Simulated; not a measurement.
# Defect calculation, host ZrSiO$_{4}$

Method: DFT PBE, scalar-relativistic, plane waves, PAW. (420 eV cutoff, 2×2×2 k-mesh, shifted by half a step, Gaussian smearing of 0.01 eV, collinear spin)

Host crystal, relaxed:

```yaml
crystal:
  lattice:
    - [-3.33876, 3.33876, 3.01174]
    - [3.33876, -3.33876, 3.01174]
    - [3.33876, 3.33876, -3.01174]
  atoms:
    - { symbol: Zr, position: [0.00000, 0.00000, 0.00000] }
    - { symbol: Zr, position: [0.75000, 0.25000, 0.50000] }
    - { symbol: Si, position: [0.50000, 0.50000, 0.00000] }
    - { symbol: Si, position: [0.25000, 0.75000, 0.50000] }
    - { symbol: O, position: [0.13591, 0.31967, 0.81624] }
    - { symbol: O, position: [0.06967, 0.75342, 0.68376] }
    - { symbol: O, position: [0.06967, 0.38591, 0.31624] }
    - { symbol: O, position: [0.50342, 0.31967, 0.18376] }
    - { symbol: O, position: [0.68033, 0.49658, 0.81624] }
    - { symbol: O, position: [0.61409, 0.93033, 0.68376] }
    - { symbol: O, position: [0.24658, 0.93033, 0.31624] }
    - { symbol: O, position: [0.68033, 0.86409, 0.18376] }
```

Supercell of 48 atoms, rows in host cell vectors: 0 -1 1; 1 0 -1; 1 2 1. Atoms relax at the host's cell, keeping the symmetry that the supercell leaves at the site. The cell is small, so energies carry finite-size errors of tenths of an eV. The host's Kohn–Sham gap is 4.59 eV. Atoms are taken from and returned to the elements' standard states. Charged cells are corrected for image charges with the computed static dielectric tensor (mean 13.6) and aligned with the host's potential at far atoms (alignment terms reach 0.27 eV; the program doubts the alignment in some charges, where it is up to 0.27 eV). No band-filling term is added, and the Fermi level counts from the host's valence band top.

Starting moments were lost in some runs.

The defect is a foreign atom on a Si site at (0.500, 0.500, 0.000) of the host cell.

| charge | E_f at the valence band top (eV) | over the neutral state (eV) | moment (μB) | largest move (Å) | atoms near the site |
| --- | --- | --- | --- | --- | --- |
| +1 | 0.17 | 0.20 | 0.50 | 0.16 | 4 O at 1.79 Å |
| 0 | -0.03 | 0.00 | 0.00 | 0.16 | 4 O at 1.79 Å |
| -1 | 4.22 | 4.25 | 1.00 | 0.21 | 4 O at 1.83 Å |

Among the charges computed the stable one is 0 at the valence band top, changing to -1 at 4.25 eV. In charge +1 the extra carrier would gain by moving to a band edge of the host, so it isn't bound in the gap. In charge +1 the cell has partly filled bands: a level of the defect may be part filled, the carrier may sit in the host's bands, or levels may cross between the k points, so transitions that involve it are doubtful. Fractional moments come from partly filled bands of the small cell.

Which element is it? Judge by the nearest distance in charge 0 and covalent radii.
A. Ca
B. Rb
C. Cs
D. Ti
E. Ba

D. The nearest neighbour is O at 1.79 Å, and the summed covalent radii with O are 2.81 Å for Ba, 2.42 Å for Ca, 3.10 Å for Cs, 2.86 Å for Rb, 2.26 Å for Ti, so Ti fits best. Bonds can miss such sums by a tenth of an ångström or more.

Time and hardware: 8 of the runs behind this (inputs of 2 to 48 atoms) took 1.4 s to 6.9 min of wall time each (median 27 s), on 1 to 4 threads of Arm Neoverse N1 or Arm Neoverse V2 (where recorded). For example: PBE single point, 15 s on 4 threads; PBE relaxation (3 runs), 2.8 to 6.9 min each on 4 threads. Launch command of the longest: `dft run input.yaml --threads 4 --pin off --max-ram 10240MiB --backend cpu --events-out ev --progress --plain --runs-dir out`. Each time covers all that its run computed. Some machines were shared with other jobs. The program was a development build.
